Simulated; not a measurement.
**TiGe₂: Ti vacancy**

Theory: DFT PBE, scalar-relativistic, plane waves, PAW. Run with 420 eV cutoff, 4×4×4 k-mesh, shifted by half a step, Gaussian smearing of 0.10 eV, no spin polarisation.

Host crystal, relaxed:

```yaml
crystal:
  lattice:
    - [0.00000, 4.41384, 4.33067]
    - [2.53528, 0.00000, 4.33067]
    - [2.53528, 4.41384, 0.00000]
  atoms:
    - { symbol: Ti, position: [0.00000, 0.00000, 0.00000] }
    - { symbol: Ti, position: [0.25000, 0.25000, 0.25000] }
    - { symbol: Ge, position: [0.66879, 0.66879, 0.33121] }
    - { symbol: Ge, position: [0.33121, 0.33121, 0.66879] }
    - { symbol: Ge, position: [0.58121, 0.58121, 0.91879] }
    - { symbol: Ge, position: [0.91879, 0.91879, 0.58121] }
```

Supercell of 24 atoms, rows in host cell vectors: 0 -1 -1; -1 0 2; -1 2 0. Atoms relax at the host's cell, keeping the symmetry that the supercell leaves at the site. The cell is small, so energies carry finite-size errors of tenths of an eV. The host is a metal. Atoms are taken from and returned to the elements' standard states.

Defect: Ti vacancy set at (0.000, 0.000, 0.000) of the host cell. Before relaxation its nearest neighbours are 4 Ge at 2.64 Å, 2 Ge at 2.87 Å, 4 Ge at 2.93 Å.

```tsv
charge	E_f at the valence band top (eV)	moment (μB)	largest move (Å)	atoms near the site
0	2.89	0.00	0.11	4 Ge at 2.53 Å, 2 Ge at 2.85 Å, 4 Ge at 2.95 Å
```

Run times: 4 of the runs behind this (inputs of 2 to 24 atoms) took 1.4 s to 3.7 min of wall time each, on 1 to 4 threads of AMD EPYC 9R45 (Zen 5) or Arm Neoverse V2 (where recorded). Of these: PBE single point (24 atoms), 6.1 s on 4 threads; PBE relaxation (23 atoms), 3.7 min on 4 threads. Each time covers all that its run computed. Some machines were shared, and the program was a development build.
